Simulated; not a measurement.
# LiMg: straining the crystal, uniaxial strain along a

The task here is to estimate one member of a computed series from the others.

Method: DFT PBE, scalar-relativistic, plane waves, PAW.

2 further runs of the same task are left out: 2 set aside as unsound or not needed.

## Starting point

The structure is cubic, space group Pm-3m (No. 221). Conventional cell: a = 3.431 Å, b = 3.431 Å, c = 3.431 Å, α = 90.00°, β = 90.00°, γ = 90.00°. Li (site symmetry m-3m) is surrounded by 8 Mg at 2.97 Å. Mg (site symmetry m-3m) has 8 Li at 2.97 Å as nearest neighbours.

Coordinates:

```
CELL_PARAMETERS angstrom
3.43128 0.00000 0.00000
0.00000 3.43128 0.00000
0.00000 0.00000 3.43128
ATOMIC_POSITIONS crystal
Li 0.00000 0.00000 0.00000
Mg 0.50000 0.50000 0.50000
```

It goes back to an entry of the Materials Project, which need not be the stable form.

This cell was relaxed beforehand with the same method: volume 20.20 Å³/atom, gap on the mesh none (metal).

The first run:

The input, input.yaml:

```yaml
crystal:
  lattice:
    - [3.4312815168, 0.0, 0.0]
    - [0.0, 3.4312815168, 0.0]
    - [0.0, 0.0, 3.4312815168]
  atoms:
    - { symbol: Li, position: [0.0, 0.0, 0.0] }
    - { symbol: Mg, position: [0.5, 0.5, 0.5] }
basis:
  ecutwfc: 420
kpoints:
  mp_grid: { grid: [12, 12, 12] }
hamiltonian:
  xc: pbe
scf:
  occupations: { method: gaussian, width: 0.1 }
output:
  forces: true
  stress: true
  eigenvalues: true
```

On the command line:

```console
dft run input.yaml --threads 1 --pin off --max-ram 1331MiB --backend cpu --events-out ev --progress --plain --runs-dir out
```

Steps of the session up to this table: Zero strain; The cell strained by -2.0 %; Strain +2.0 %; The cell strained by -4.0 %; The cell strained by +4.0 %; At -6.0 %; Strain +6.0 %.

One of the session's tables, all rows but one given; the rest of the session is left out.

Lengths are those of the vectors of the cell that was run; stresses in GPa:

| strain (%) | ΔE (meV/atom) | a (Å) | b (Å) | c (Å) |
| --- | --- | --- | --- | --- |
| -6.0 | 4.1 | 3.225 | 3.518 | 3.518 |
| -4.0 | 2.0 | 3.294 | 3.493 | 3.493 |
| -2.0 | 0.7 | 3.363 | 3.460 | 3.460 |
| +0.0 | 0.0 | 3.431 | 3.431 | 3.431 |
| +2.0 | 0.8 | 3.500 | 3.406 | 3.406 |
| +4.0 | ? | ? | ? | ? |
| +6.0 | 3.1 | 3.637 | 3.352 | 3.352 |

Estimate the missing values for strain (%) = +4.0.

Worked estimate for «ΔE (meV/atom)». A straight line through the neighbours (2.0, 0.8) and (6.0, 3.1) gives 0.8 + (3.1 − 0.8) × (4.0 − 2.0) / (6.0 − 2.0) = 1.9; a parabola fitted to 3 rows on both sides gives 1.8.

**Answer.** ΔE (meV/atom): 1.7; a (Å): 3.569; b (Å): 3.377; c (Å): 3.377. In «ΔE (meV/atom)» the line misses by +0.2 and the parabola by +0.1.

ΔE is over the unstrained cell. Stress in GPa, positive in compression, on the Cartesian axes of the input. 

Wall-clock times with 2 atoms in the input, where recorded: PBE single point, 1.1 s; PBE cell relaxation (6 runs), 12 to 16 s each. They ran on one thread (processor not recorded). The times give a sense of scale, and aren't a controlled comparison. The program was a development build.
